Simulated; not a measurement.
# LiVO2 under changes of volume

One of the cells (8.583 Å³/atom); the others are scaled copies at fixed shape and fractional positions:

```
CELL_PARAMETERS angstrom
1.41865 0.81906 4.92447
-1.41865 0.81906 4.92447
0.00000 -1.63812 4.92447
ATOMIC_POSITIONS crystal
V 0.50000 0.50000 0.50000
O 0.75820 0.75820 0.75820
O 0.24180 0.24180 0.24180
Li 0.00000 0.00000 0.00000
```

| Property | Result |
| --- | --- |
| Program | unnamed code |
| Functional | PBE |
| Potentials or basis | built-in PAW |
| Cutoff | 420 eV (not typed: the program's choice for these potentials) |
| k mesh | 11 × 11 × 11 |
| Occupations | fermi-dirac, width 0.05 eV |
| Spin | collinear spin, ferromagnetic start |
| Starting moments | [2.0, 0.0, 0.0, 0.0] μB |

| volume (Å³/atom) | energy over the lowest point (meV/atom) | pressure (GPa) | moment (μB per cell) | largest force (eV/Å) |
| --- | --- | --- | --- | --- |
| 8.068 | 65.74 | 21.8 | 0.00 | 2.430 |
| 8.240 | 45.59 | 16.0 | 0.00 | 2.089 |
| 8.411 | 31.79 | 13.9 | 1.19 | 1.734 |
| 8.583 | ? | ? | ? | ? |
| 8.755 | 10.37 | 7.7 | 1.73 | 1.085 |
| 8.926 | 3.52 | 4.9 | 1.91 | 0.783 |
| 9.098 | 0.00 | 1.5 | 1.96 | 0.536 |

Problem. What does the run at 8.583 Å³/atom give?

Solution. Energy over the lowest point 19.25 meV/atom; pressure 10.0 GPa; moment 1.37 μB per cell; largest force 1.430 eV/Å.

Worked out: A Birch-Murnaghan fit of order 3 (a polynomial in V^(-2/3)) to the other rows has no minimum within the range. It gives 19.23 meV/atom at 8.583 Å³/atom, against the run's 19.25, and -dE/dV = 9.7 GPa, against 10.0. The moment follows no smooth curve through the other rows.

Energies are extrapolated to zero smearing.

Caveats: forces of over 1 eV/Å show positions far from the minimum, so gaps and moduli don't describe the material at rest (some runs); the starting moments weren't kept (some runs).

Run times: 6 of the runs behind this (PBE single point; inputs of 4 atoms) took 8.1 to 22 s of wall time each (median 12 s), on 1 to 2 threads of Intel Xeon at 2.3 GHz or Intel Xeon at 2.7 GHz. Launch command of the longest: `dft run input.yaml --threads 1 --pin off --max-ram 3584MiB --backend cpu --events-out ev --progress --plain --runs-dir out`. The hosts were shared with other jobs. The program was a development build.
